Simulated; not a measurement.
## Telling polymorphs of CaMg₁₄ZnO₁₆ apart by Zn-67

Computed with an electronic-structure code: DFT, PBE, plane waves and PAW, scalar-relativistic, 420 eV cutoff. Q(Zn-67) = 122.0 mb, I = 5/2. The cells come from the Materials Project (computed, not necessarily observed phases), with the atoms as given. Spin–orbit coupling is left out.

**Question.** A calculated Zn-67 parameter set reads: |C_Q| = 14.8 MHz, η = 0.33. Which structure does it belong to?
A.
CaMg14ZnO16
Space group P4/mmm (No. 123); a = 8.5979, c = 4.3247 Å.

| site | Wyckoff | site symmetry | x | y | z |
| --- | --- | --- | --- | --- | --- |
| Ca | 1a | 4/mmm | 0.0000 | 0.0000 | 0.0000 |
| Mg2 | 2f | mmm. | 0.5000 | 0.0000 | 0.0000 |
| Mg4 | 4m | m2m. | 0.2557 | 0.0000 | 0.5000 |
| Mg6 | 4o | m2m. | 0.2505 | 0.5000 | 0.5000 |
| Mg12 | 4j | m.2m | 0.2531 | 0.2531 | 0.0000 |
| Zn | 1c | 4/mmm | 0.5000 | 0.5000 | 0.0000 |
| O17 | 4l | m2m. | 0.0000 | 0.2633 | 0.0000 |
| O18 | 4n | m2m. | 0.5000 | 0.2489 | 0.0000 |
| O21 | 4k | m.2m | 0.2501 | 0.2501 | 0.5000 |
| O25 | 1b | 4/mmm | 0.0000 | 0.0000 | 0.5000 |
| O26 | 2e | mmm. | 0.5000 | 0.0000 | 0.5000 |
| O28 | 1d | 4/mmm | 0.5000 | 0.5000 | 0.5000 |
B.
CaMg14ZnO16
Space group Pmmm (No. 47); a = 4.3307, b = 8.5827, c = 8.6134 Å.

| site | Wyckoff | site symmetry | x | y | z |
| --- | --- | --- | --- | --- | --- |
| Ca | 1a | mmm | 0.0000 | 0.0000 | 0.0000 |
| Mg2 | 1c | mmm | 0.0000 | 0.0000 | 0.5000 |
| Mg3 | 1g | mmm | 0.0000 | 0.5000 | 0.5000 |
| Mg4 | 2o | m2m | 0.5000 | 0.7440 | 0.0000 |
| Mg6 | 2p | m2m | 0.5000 | 0.7493 | 0.5000 |
| Mg8 | 2s | mm2 | 0.5000 | 0.0000 | 0.7443 |
| Mg9 | 2t | mm2 | 0.5000 | 0.5000 | 0.7499 |
| Mg12 | 4u | m.. | 0.0000 | 0.7465 | 0.7466 |
| Zn | 1e | mmm | 0.0000 | 0.5000 | 0.0000 |
| O17 | 2q | mm2 | 0.0000 | 0.0000 | 0.7367 |
| O18 | 2r | mm2 | 0.0000 | 0.5000 | 0.7429 |
| O21 | 4v | m.. | 0.5000 | 0.7501 | 0.7510 |
| O25 | 1b | mmm | 0.5000 | 0.0000 | 0.0000 |
| O26 | 1f | mmm | 0.5000 | 0.5000 | 0.0000 |
| O27 | 1d | mmm | 0.5000 | 0.0000 | 0.5000 |
| O28 | 1h | mmm | 0.5000 | 0.5000 | 0.5000 |
| O29 | 2m | m2m | 0.0000 | 0.7384 | 0.0000 |
| O31 | 2n | m2m | 0.0000 | 0.7482 | 0.5000 |

**Answer.** B. CaMg14ZnO16 in Pmmm gives |C_Q| = 14.8 MHz, η = 0.33; there Zn has 6 O at 2.05–2.21 Å. CaMg14ZnO16 in P4/mmm gives |C_Q| = 1.85 MHz, η = 0.00; there Zn has 6 O at 2.16 Å.

Run times: of two timed runs behind this (inputs of 32 atoms), the shorter took 79 s of wall time and the longer 99 s, on one thread of Arm Neoverse V1 or Intel Xeon Platinum 8488C (Sapphire Rapids). Launch command: `dft run input.yaml --threads 1 --pin off --max-ram 2560MiB --backend cpu --events-out ev --progress --plain --runs-dir out`. The hosts were shared, and the program was a development build.
